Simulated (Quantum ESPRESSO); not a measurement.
# SnP under changes of volume

One of the cells (22.385 Å³/atom); the others are scaled copies at fixed shape and fractional positions:

```
Sn P
1.0
    -1.92034    1.92034    3.03504
     1.92034   -1.92034    3.03504
     1.92034    1.92034   -3.03504
Sn P
1 1
Direct
  0.00061 0.00061 0.00000
  0.57139 0.57139 0.00000
```

The cell comes from a database or a generator and needn't be the stable form of this composition.

```yaml
Program: Quantum ESPRESSO 7.5
Functional: PBE
Potentials_or_basis: SSSP 1.3 efficiency PBE
Cutoff: 816 eV
Density_cutoff: 6531 eV
k_mesh: 10 × 10 × 10
Occupations: fermi-dirac, width 0.05 eV
Spin: no spin polarisation
```

```csv
volume (Å³/atom),energy over the lowest point (meV/atom),pressure (GPa),largest force (eV/Å)
21.042,37.03,7.0,0.310
21.489,20.26,5.0,0.246
21.937,8.87,3.2,0.186
22.385,2.30,1.6,0.130
22.832,0.00,0.1,0.076
23.280,1.52,-1.2,0.025
23.728,?,?,?
```

Q: What does the run at 23.728 Å³/atom give?

A: Energy over the lowest point 6.44 meV/atom; pressure -2.3 GPa; largest force 0.023 eV/Å.

Worked out: A Birch-Murnaghan fit of order 3 (a polynomial in V^(-2/3)) to the other rows has its minimum at 22.87 Å³/atom with B0 = V·E''(V) = 69 GPa and B' = 5.0 at fixed shape and positions, which overstates the stiffness. It gives 6.42 meV/atom at 23.728 Å³/atom, against the run's 6.44, and -dE/dV = -2.3 GPa, against -2.3.

Energies are extrapolated to zero smearing.

Time and hardware: 7 timed runs behind this (PBE single point; inputs of 2 atoms) took 91 s to 2 min of wall time each (median 1.7 min), on one thread of AMD EPYC 7R43 (Zen 3). Launch command: `OMP_NUM_THREADS=1 pw.x -in pw.in > pw.out`. The hosts were shared, so the times are rough.
